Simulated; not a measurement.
# ZnAg: how the settings move a single-point run

How sensitive is a single-point run of ZnAg to its settings? A reference run comes first, then one run with altered input.

Computed with an electronic-structure code (reference: DFT, r2SCAN, all-electron LAPW, scalar-relativistic; levels and slopes on a fine mesh, independent-particle optical spectra, unless a step's input says otherwise).

**1. Starting point**

It takes space group Pm-3m (No. 221, cubic). The conventional cell has a = 3.141 Å, b = 3.141 Å, c = 3.141 Å, α = 90.00°, β = 90.00°, γ = 90.00°. Zn (site symmetry m-3m) has 8 Ag at 2.72 Å as nearest neighbours. Ag (site symmetry m-3m) has 8 Zn at 2.72 Å as nearest neighbours.

Structure file:

```
Zn Ag
1.0
     3.14122    0.00000    0.00000
     0.00000    3.14122    0.00000
     0.00000    0.00000    3.14122
Zn Ag
1 1
Direct
  0.50000 0.50000 0.50000
  0.00000 0.00000 0.00000
```

**2. The reference run**

File input.yaml:

```yaml
crystal:
  lattice:
    - [3.14122128684, 0.0, 0.0]
    - [0.0, 3.14122128684, 0.0]
    - [0.0, 0.0, 3.14122128684]
  atoms:
    - { symbol: Zn, position: [0.5, 0.5, 0.5] }
    - { symbol: Ag, position: [0.0, 0.0, 0.0] }
kpoints:
  mp_grid: { grid: [10, 10, 10] }
scf:
  occupations: { method: fermi_dirac, width: 0.1 }
hamiltonian:
  xc: r2scan
  pseudopotentials: { kind: all_electron, lapw: { basis_error: 0.001 } }
output:
  forces: true
  stress: true
  eigenvalues: true
  eigenstates:
    nscf_kmesh: { grid: [16, 16, 16] }
    de_dk: true
    e_range: [-14, 14]
  optics:
    e_range: [0, 30]
    de: 0.2
    sigma: 0.15
    bands: { spectra_wanted_up_to: 30 }
    nscf_kmesh: { grid: [16, 16, 16] }
    drude_damping: 0.05
checkpoint:
  write: ck
  write_wavefunctions: false
```

Command:

```sh
$ dft run input.yaml --threads 1 --pin off --max-ram 3072MiB --backend cpu --events-out ev --progress --plain --runs-dir out
```

From the output:

```text
[...]
Basis set: ecut = 264.224800307407 eV, 305 PW (Γ), exchange–correlation at level 3
[...]
k-points: 56 of 1000
[...]
SCF iter   1: F=—  HF=-193558.403330 eV  |F-HF|=—  |Δ(HF+E_count)|=         —  Δρ=2.12e-2  dr2=1.03e-1  dr2_τ=5.85e-1  ethr=2.62e-4  ⟨swp⟩=2.9  Hψ=9310  notcnv=0
preconditioner: auto → Kerker (q_TF=auto, 2.835 Å⁻¹)  [metal: Δε(μ)=0.127 eV  Ē_g=13.077 eV  σ=0.100 eV  W_gap=0.31  n_scr=18 (ndim 8)  ℏωp=32.0 eV  f_vac=0.000  D(μ)=0.64/eV (n_scr^D=0)]
SCF iter   2: F=—  HF=-193558.244646 eV  |F-HF|=—  |Δ(HF+E_count)|=   1.59e-1  Δρ=8.28e-3  dr2=2.45e-2  dr2_τ=1.17e0  ethr=2.62e-4  ⟨swp⟩=3.0  Hψ=4280  notcnv=0
[...]
SCF iter  13: F=—  HF=-193558.238646 eV  |F-HF|=—  |Δ(HF+E_count)|=  8.15e-10  Δρ=5.56e-8  dr2=5.19e-13  dr2_τ=2.08e-11  ethr=1.71e-12 (applied; sched 1.00e-12)  ⟨swp⟩=2.0  Hψ=3784  notcnv=0
SCF iter  14: F=-193558.238646 eV  HF=-193558.238646 eV  |F-HF|=5.82e-11  |Δ(HF+E_count)|=  5.82e-11  Δρ=1.89e-8  dr2=5.30e-14  dr2_τ=1.79e-12  ethr=1.71e-12 (applied; sched 1.00e-12)  ⟨swp⟩=2.0  Hψ=3784  notcnv=0
[...]
SCF converged after 14 iterations
Free energy (F): -193558.238646 eV
[...]
E sigma→0 (E₀):  -193558.228969 eV
[...]
Fermi energy:    17.495857 eV
[...]
  P = ⅓ Tr σ = 0.0350 GPa (0.350 kbar)
[...]
```

It took 2.3 min on 1 thread of Arm Neoverse V2, shared host; peak memory 0.45 GiB.

**3. Variant: occupations.method tetrahedron, hubbard.sites [{species: Ag, l: d, u_eff: 8.0}], hubbard.double_counting fll, width left out**

input.yaml, as its differences from that of step 2:

```diff
@@ -11,3 +11,3 @@
 scf:
-  occupations: { method: fermi_dirac, width: 0.1 }
+  occupations: { method: tetrahedron }
 hamiltonian:
@@ -15,2 +15,3 @@
   pseudopotentials: { kind: all_electron, lapw: { basis_error: 0.001 } }
+  hubbard: { sites: [{ species: Ag, l: d, u_eff: 8.0 }], double_counting: fll }
 output:
```

Command:

```sh
$ dft run input.yaml --threads 1 --pin off --max-ram 3072MiB --backend cpu --events-out ev --progress --plain --runs-dir out
```

The log of the run (excerpt; [...] marks lines left out):

```text
Warning: output.forces, output.stress, relax.cell or npt_langevin: where a Kohn–Sham band that disperses or a degenerate level is filled in part under the method tetrahedron, the forces or the stress that this run publishes need not agree with its energy (scf.occupations.method in the [...]
Zn: projections on atomic orbitals take those of the free atom 1s2 2s2 2p6 3s2 3p6 3d10 4s2, of charge +0.00 (hamiltonian.pseudopotentials.projection_atoms)
Ag: projections on atomic orbitals take those of the free atom 1s2 2s2 2p6 3s2 3p6 3d10 4s2 4p6 4d10 5s1, of charge +0.00 (hamiltonian.pseudopotentials.projection_atoms)
LAPW: plane waves up to 8.328 Å⁻¹, error target 1.0e-3 eV per atom; small_component_spin mean_spin; Zn in spheres of 1.334 Å, 20 of its electrons in bands, Dirac shells []; Ag in spheres of 1.386 Å, 19 of its electrons in bands, Dirac shells [] (how accurate: [...]
Pseudopotentials: kind: all_electron
Pseudopotential: Zn, LAPW, valence charge 20, lapw/all_electron/scalar/gaussian/Zn, Koelling and Harmon's equation, gaussian nucleus
Pseudopotential: Ag, LAPW, valence charge 19, lapw/all_electron/scalar/gaussian/Ag, Koelling and Harmon's equation, gaussian nucleus
Functional definition: r2SCAN
[...]
davidson cushion auto → on  (no smearing: the cushion is to keep the highest requested band from converging to the state above it; pin scf.eigensolver.cushion to override)
Crystal: 2 atoms, lattice volume = 30.995 Å³
Basis set: ecut = 264.224800307407 eV, 305 PW (Γ), exchange–correlation at level 3
[...]
NSCF: frozen V_eff on 165 k-points
the basis was enlarged: its passes take 6.0 MiB over the memory plan, 1 of 1 planned eigensolver slots
NSCF: frozen V_eff on 165 k-points
SCF converged after 14 iterations
Stability not checked: this state was not tested for a lower state beside it, because cold or Methfessel-Paxton smearing, or corrected tetrahedra, fill the levels in a way that the test cannot read (fill_not_monotonic; see scf.lower_state_search)
Free energy (F): -193557.820399 eV
[...]
E sigma→0 (E₀):  -193557.820399 eV
Entropy (-TS):   -0.000049 eV (-0.025 meV/atom)
Fermi energy:    17.270292 eV
[...]
--- Forces (eV/Å), atoms counted from 1 ---
  atom   1  Zn     0.00000000     0.00000000     0.00000000
  atom   2  Ag    -0.00000000     0.00000000     0.00000000
[...]
--- Stress (GPa, compression-positive) ---
        2.214640       0.000000       0.000000
        0.000000       2.214640      -0.000000
        0.000000      -0.000000       2.214640
  P = ⅓ Tr σ = 2.2146 GPa (22.146 kbar)
--- Band table (eV; the first three rows and the last of 56) ---
[... band rows left out ...]
[...]
Occupation matrices written to <dir>
--- Fermi surface from the table of eigenstates, both spin states counted (twice the sheets' area in a run without spin) ---
  How far the three rows differ hints at the mesh's error and does not bound it.
  reading                E - E_F (eV)   area (Å⁻²)  resistivity times mean free path along x, y, z (Ω·m²), under one mean free path over the surface
  by tetrahedra                0.0223       37.670  8.1157e-16  8.1157e-16  8.1157e-16
  by the states' slopes        0.0432       36.302  8.4214e-16  8.4214e-16  8.4214e-16
  on every second point       -0.0210       37.094  8.2416e-16  8.2416e-16  8.2416e-16
```

It took 2.8 min on 1 thread of Arm Neoverse V2, shared host; peak memory 0.51 GiB.

Changing the smearing and Hubbard U moves the energy by +204.3 meV/atom (σ→0 values), and the pressure goes from 0.0 to 2.2 GPa. The U term adds an energy of its own, so the shift says nothing about which run is better.

**4. All runs together**

```csv
run,ending,energy change,pressure (GPa),gap (eV),force (eV/Å),cycles,time
reference,converged,0,0.0,0.00,0.00,-,2.3 min
"1: occupations.method tetrahedron, hubbard.sites [{species: Ag, l: d, u_eff: 8.0}], hubbard.double_counting fll, width left out",converged,+204.3 meV/atom (σ→0) (U changed: no physical gain or loss),2.2,0.00,0.00,14,2.8 min
```

Residual by cycle in the longest SCF loop of each run; runs are numbered as in the table. The quantity is the density residual dr2, in eV.

```csv
cycle,reference,run 1
1,0.103,0.0511
2,0.0245,0.0204
3,0.0157,0.0171
5,0.00158,0.00293
6,1.5e-4,1.5e-4
7,1.2e-5,1.6e-5
8,1.8e-6,2.2e-6
9,3.2e-7,1.8e-7
10,2.6e-9,1.8e-9
12,8.8e-12,2.2e-11
13,5.2e-13,5.6e-12
14,5.3e-14,7.9e-13
```

What this shows: Changing the smearing and Hubbard U moves the energy by +204.3 meV/atom (σ→0 values), and the pressure goes from 0.0 to 2.2 GPa. The U term adds an energy of its own, so the shift says nothing about which run is better. A changed U is a change of model: its shifts are not errors of convergence.
